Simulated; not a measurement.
RbYS2: quadrupole couplings from first principles

```xyz
4
Lattice="2.0222 1.1675 7.6089 -2.0222 1.1675 7.6089 0.0000 -2.3350 7.6089" Properties=species:S:1:pos:R:3 pbc="T T T"
Rb    0.0000    0.0000    0.0000
Y     0.0000    0.0000   11.4134
S     0.0000    0.0000    5.2707
S     0.0000    0.0000   17.5560
```

Atom numbers follow the list: Rb1, Y2, S3, S4.

Conventional cell: a = 4.044 Å, b = 4.044 Å, c = 22.827 Å, α = 90.00°, β = 90.00°, γ = 120.00°. Around Rb (atom 1) lie 6 S at 3.30 Å. Around Y (atom 2) lie 6 S at 2.76 Å. S (atom 3) has 3 Y at 2.76 Å as nearest neighbours.

The cell is a measured one (Crystallography Open Database entry 2105804); the temperature and pressure of the measurement aren't taken into account, and nothing was relaxed.

Levels of theory: DFT, PBE, all-electron PAW with datasets made for the crystal, scalar-relativistic; DFT, PBE, PAW with the program's default frozen-core files, scalar-relativistic.

For the crystal-made all-electron datasets (AE datasets): a Γ-centred 8×8×8 k mesh, Fermi–Dirac smearing of 0.01 eV, cutoff 220 eV (chosen by the program for this cell), no spin polarisation. PAW takes a cutoff of 420 eV at this cell. The runs share mesh, smearing and spin set-up.

No spin–orbit coupling: at heavy atoms the gradients can be off by tens of per cent for that reason.

Vzz is the principal value of largest size of the traceless field-gradient tensor, in 10²¹ V/m², and η = (Vxx − Vyy)/Vzz with |Vzz| ≥ |Vyy| ≥ |Vxx|.

Q: Give the field gradient at each independent site.

A: 
| site | site symmetry | Vzz (η), AE datasets | Vzz (η), PAW |
| --- | --- | --- | --- |
| Rb1 | -3m | -6.48 (η = 0.00) | -6.58 (η = 0.00) |
| Y2 | -3m | 2.27 (η = 0.00) | 2.30 (η = 0.00) |
| S3 | 3m | -0.05 (η = 0.00) | -0.05 (η = 0.00) |

Time and hardware: of two timed runs behind this (inputs of 4 atoms), the shorter took 25 s of wall time and the longer 29 s, on one thread (processor not recorded). The program was a development build.
